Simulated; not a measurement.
## Frozen normal mode in YCuTe2

Method: DFT PBE, scalar-relativistic, plane waves, PAW. The runs took a 420 eV cutoff, a Γ-centred 9×9×4 mesh and Gaussian smearing (0.05 eV). Spin–orbit coupling is left out, which matters for the heavy elements here. No spin polarisation. Energies are free energies at this smearing, counted from the undisturbed cell; pressure is positive in compression.

Reference structure (relaxed at this level; it needn't be the usual structure):

```xyz
4
Lattice="4.3652 0.0000 0.0000 -2.1826 3.7804 0.0000 0.0000 0.0000 6.9137" Properties=species:S:1:pos:R:3 pbc="T T T"
Y     4.3652    0.0000    6.8498
Cu    0.0000    2.5202    2.5141
Te    0.0000    2.5202    5.1523
Te    2.1826    1.2601    1.8417
```

A zone-centre mode of this cell is frozen in: each atom moves by x times its row below, so x is the largest displacement.
```
atom ux uy uz
  Y1  0.000  0.000   1.000
 Cu2  0.000  0.000   0.040
 Te3  0.000  0.000  -0.593
 Te4  0.000  0.000  -0.123
```

| x (Å) | ΔE (meV/cell) | force along the mode (eV/Å) | pressure (GPa) | gap on the mesh (eV) |
| --- | --- | --- | --- | --- |
| -0.2000 | ? | 3.01 | ? | 0.68 |
| -0.1500 | 172.2 | 2.28 | 1.5 | 0.67 |
| -0.1000 | ? | 1.53 | 0.9 | ? |
| -0.0500 | 19.2 | 0.77 | 0.4 | 0.65 |
| 0.0000 | 0.0 | 0.00 | 0.0 | 0.62 |
| 0.0500 | 19.3 | -0.77 | -0.3 | 0.56 |
| 0.1000 | ? | ? | -0.4 | 0.54 |
| 0.1500 | 172.0 | -2.28 | -0.5 | 0.48 |
| 0.1750 | 233.5 | -2.64 | -0.4 | 0.44 |
| 0.2000 | 304.1 | -3.00 | -0.3 | 0.39 |

Task: Give the withheld values.

Result: ΔE (meV/cell) at x (Å) = -0.2000: 304.7; pressure (GPa) at x (Å) = -0.2000: 2.2; ΔE (meV/cell) at x (Å) = -0.1000: 76.8; gap on the mesh (eV) at x (Å) = -0.1000: 0.66; ΔE (meV/cell) at x (Å) = 0.1000: 76.8; force along the mode (eV/Å) at x (Å) = 0.1000: -1.53.

Cost: 10 runs of about 1.4 core-minutes in all, on Intel Xeon 6975P-C (Granite Rapids) (shared hosts).